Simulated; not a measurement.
SiO2:

```
Si O
1.0
     4.91497    0.00000    0.00000
    -2.45748    4.25649    0.00000
     0.00000    0.00000    5.43130
Si O
3 6
Direct
  0.46891 0.00000 0.33333
  0.00000 0.46891 0.66667
  0.53109 0.53109 0.00000
  0.85583 0.58661 0.88178
  0.73078 0.14417 0.54844
  0.41339 0.26922 0.21511
  0.14417 0.73078 0.45156
  0.58661 0.85583 0.11822
  0.26922 0.41339 0.78489
```

The cell comes from a database or a generator and needn't be the stable form of this composition.

Base run:

* Program: an electronic-structure code
* Functional: PBEsol
* Potentials or basis: built-in PAW
* Cutoff: 420 eV
* Density cutoff: 1680 eV
* k mesh: 6 × 6 × 5
* Occupations: fermi-dirac, width 0.05 eV
* Spin: no spin polarisation

Its results: band gap on the k mesh 5.83 eV, indirect (least direct gap 6.13 eV); pressure 2.6 GPa; largest force 0.180 eV/Å.

Problem. After a change of settings the same cell gave: band gap on the k mesh 5.99 eV, indirect (least direct gap 6.29 eV); pressure 5.0 GPa; largest force 0.238 eV/Å. Which change was it?
A. functional from PBEsol to r2SCAN; cutoff from 420 eV to 500 eV; density cutoff from 1680 eV to 2000 eV
B. functional from PBEsol to RPBE
C. functional from PBEsol to LDA
D. functional from PBEsol to PBE; potentials or basis from built-in PAW to PseudoDojo standard (PBE files); cutoff from 420 eV to 1143 eV; density cutoff from 1680 eV to 4572 eV

Solution. D.

Caveats: the PAW data sets come from PBE, with cores solved anew for the run's functional, which leaves a small shift of forces and pressure (some runs).

Not every run made on this cell is shown here.

Cost: 11 timed runs behind this (inputs of 9 atoms) took 0.46 to 32 s of wall time each (median 12 s), on 2 to 4 threads of various AMD EPYC and Arm Neoverse processors, plus one NVIDIA H100 GPU for 2 of the runs. Among them: PBE single point (3 runs), 0.46 to 2.1 s each on 4 threads; RPBE band structure, 9.3 s on 4 threads; LDA band structure, 18 s on 4 threads; PBE band structure, 32 s on 4 threads. Each time covers all that its run computed. The hosts were shared, so the times are rough. The program was a development build.
